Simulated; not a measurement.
# CrPdO2 (R-3m): majority and minority states

The geometry is a structure from the Materials Project, held fixed and not relaxed.

Functional, mesh and filling: PBE, 10×10×10 k mesh, Fermi–Dirac smearing of 0.05 eV. LAPW is all-electron LAPW. Site moments are integrated in spheres about the atoms. DFT+U (Dudarev's form): U = 6.0 eV on Cr d.

The input and its command:

```yaml
crystal:
  lattice:
    - [1.4720562901, 0.8498920953, 6.0193976397]
    - [-1.4720562901, 0.8498920953, 6.0193976397]
    - [0.0, -1.6997841907, 6.0193976397]
  atoms:
    - { symbol: Cr, position: [0.5, 0.5, 0.5], spin: 3.0 }
    - { symbol: Pd, position: [0.0, 0.0, 0.0] }
    - { symbol: O, position: [0.88867409, 0.88867409, 0.88867409] }
    - { symbol: O, position: [0.11132591, 0.11132591, 0.11132591] }
magnetization:
  spin_polarized: true
kpoints:
  mp_grid: { grid: [10, 10, 10] }
scf:
  occupations: { method: fermi_dirac, width: 0.05 }
hamiltonian:
  xc: pbe
  pseudopotentials: { kind: all_electron, lapw: { basis_error: 0.001 } }
  hubbard: { sites: [{ species: Cr, l: d, u_eff: 6 }] }
output:
  forces: true
  stress: true
  eigenvalues: true
  hubbard: { sites: [{ species: Cr, l: d }, { species: Pd, l: d }] }
  populations: true
  dos: { projected: true, de: 0.1, e_range: [-10, 8] }
```

Command: `dft run input.yaml --threads 2 --pin off --max-ram 6144MiB --backend cpu --events-out ev --progress --plain --runs-dir out`

Density of states, smoothed by a Gaussian of 0.15 eV:

```json
{"E − E_F (eV)": "-7.00", "majority (states/eV/cell)": "1.11", "minority (states/eV/cell)": "0.57"}
{"E − E_F (eV)": "-6.75", "majority (states/eV/cell)": "0.82", "minority (states/eV/cell)": "1.39"}
{"E − E_F (eV)": "-6.50", "majority (states/eV/cell)": "0.65", "minority (states/eV/cell)": "1.55"}
{"E − E_F (eV)": "-6.25", "majority (states/eV/cell)": "1.45", "minority (states/eV/cell)": "1.10"}
{"E − E_F (eV)": "-6.00", "majority (states/eV/cell)": "1.58", "minority (states/eV/cell)": "1.39"}
{"E − E_F (eV)": "-5.75", "majority (states/eV/cell)": "0.87", "minority (states/eV/cell)": "1.39"}
{"E − E_F (eV)": "-5.50", "majority (states/eV/cell)": "0.99", "minority (states/eV/cell)": "1.33"}
{"E − E_F (eV)": "-5.25", "majority (states/eV/cell)": "1.91", "minority (states/eV/cell)": "1.51"}
{"E − E_F (eV)": "-5.00", "majority (states/eV/cell)": "2.01", "minority (states/eV/cell)": "1.48"}
{"E − E_F (eV)": "-4.75", "majority (states/eV/cell)": "2.10", "minority (states/eV/cell)": "2.02"}
{"E − E_F (eV)": "-4.50", "majority (states/eV/cell)": "2.10", "minority (states/eV/cell)": "2.35"}
{"E − E_F (eV)": "-4.25", "majority (states/eV/cell)": "2.04", "minority (states/eV/cell)": "2.30"}
{"E − E_F (eV)": "-4.00", "majority (states/eV/cell)": "1.13", "minority (states/eV/cell)": "2.11"}
{"E − E_F (eV)": "-3.75", "majority (states/eV/cell)": "1.36", "minority (states/eV/cell)": "1.70"}
{"E − E_F (eV)": "-3.50", "majority (states/eV/cell)": "2.13", "minority (states/eV/cell)": "1.66"}
{"E − E_F (eV)": "-3.25", "majority (states/eV/cell)": "2.72", "minority (states/eV/cell)": "1.64"}
{"E − E_F (eV)": "-3.00", "majority (states/eV/cell)": "2.79", "minority (states/eV/cell)": "1.41"}
{"E − E_F (eV)": "-2.75", "majority (states/eV/cell)": "2.74", "minority (states/eV/cell)": "0.72"}
{"E − E_F (eV)": "-2.50", "majority (states/eV/cell)": "2.49", "minority (states/eV/cell)": "0.64"}
{"E − E_F (eV)": "-2.25", "majority (states/eV/cell)": "1.87", "minority (states/eV/cell)": "0.99"}
{"E − E_F (eV)": "-2.00", "majority (states/eV/cell)": "1.31", "minority (states/eV/cell)": "1.55"}
{"E − E_F (eV)": "-1.75", "majority (states/eV/cell)": "2.07", "minority (states/eV/cell)": "2.22"}
{"E − E_F (eV)": "-1.50", "majority (states/eV/cell)": "2.75", "minority (states/eV/cell)": "2.45"}
{"E − E_F (eV)": "-1.25", "majority (states/eV/cell)": "2.72", "minority (states/eV/cell)": "2.73"}
{"E − E_F (eV)": "-1.00", "majority (states/eV/cell)": "2.11", "minority (states/eV/cell)": "1.88"}
{"E − E_F (eV)": "-0.75", "majority (states/eV/cell)": "1.29", "minority (states/eV/cell)": "0.96"}
{"E − E_F (eV)": "-0.50", "majority (states/eV/cell)": "0.64", "minority (states/eV/cell)": "0.43"}
{"E − E_F (eV)": "-0.25", "majority (states/eV/cell)": "0.28", "minority (states/eV/cell)": "0.28"}
{"E − E_F (eV)": "0.00", "majority (states/eV/cell)": "0.29", "minority (states/eV/cell)": "0.35"}
{"E − E_F (eV)": "0.25", "majority (states/eV/cell)": "0.39", "minority (states/eV/cell)": "0.54"}
{"E − E_F (eV)": "0.50", "majority (states/eV/cell)": "0.67", "minority (states/eV/cell)": "0.87"}
{"E − E_F (eV)": "0.75", "majority (states/eV/cell)": "0.79", "minority (states/eV/cell)": "0.29"}
{"E − E_F (eV)": "1.00", "majority (states/eV/cell)": "0.11", "minority (states/eV/cell)": "0.01"}
{"E − E_F (eV)": "1.25", "majority (states/eV/cell)": "0.00", "minority (states/eV/cell)": "0.00"}
{"E − E_F (eV)": "1.50", "majority (states/eV/cell)": "0.00", "minority (states/eV/cell)": "0.00"}
{"E − E_F (eV)": "1.75", "majority (states/eV/cell)": "0.03", "minority (states/eV/cell)": "0.00"}
{"E − E_F (eV)": "2.00", "majority (states/eV/cell)": "0.26", "minority (states/eV/cell)": "0.00"}
{"E − E_F (eV)": "2.25", "majority (states/eV/cell)": "0.65", "minority (states/eV/cell)": "0.01"}
{"E − E_F (eV)": "2.50", "majority (states/eV/cell)": "1.08", "minority (states/eV/cell)": "0.08"}
{"E − E_F (eV)": "2.75", "majority (states/eV/cell)": "1.79", "minority (states/eV/cell)": "0.42"}
{"E − E_F (eV)": "3.00", "majority (states/eV/cell)": "2.39", "minority (states/eV/cell)": "1.01"}
{"E − E_F (eV)": "3.25", "majority (states/eV/cell)": "1.57", "minority (states/eV/cell)": "0.95"}
{"E − E_F (eV)": "3.50", "majority (states/eV/cell)": "0.51", "minority (states/eV/cell)": "0.64"}
{"E − E_F (eV)": "3.75", "majority (states/eV/cell)": "0.50", "minority (states/eV/cell)": "0.99"}
{"E − E_F (eV)": "4.00", "majority (states/eV/cell)": "0.67", "minority (states/eV/cell)": "1.93"}
{"E − E_F (eV)": "4.25", "majority (states/eV/cell)": "0.83", "minority (states/eV/cell)": "1.78"}
{"E − E_F (eV)": "4.50", "majority (states/eV/cell)": "0.78", "minority (states/eV/cell)": "2.22"}
```

Question: What spin moment does the cell carry?

Answer: 2.89 μB. Site moments (μB): Cr1 2.78, Pd2 -0.07, O3 -0.06, O4 -0.06.

Löwdin populations of d and f shells (filled inner shells left out):

| shell | up | down |
| --- | --- | --- |
| Cr1 3d | 3.64 | 0.65 |
| Pd2 4d | 4.50 | 4.57 |

Further occupied bands lie below the window, the nearest with its top at -7.6 eV.

The magnetic state is the one that this cell and start allow. It needn't be the compound's measured order, which may need a larger cell or be absent.

The run behind this (4 atoms in its input) needed 8.9 min of wall time on 2 threads of Arm Neoverse V2, with a peak memory of 4.1 GiB. The host was shared, and the program was a development build.
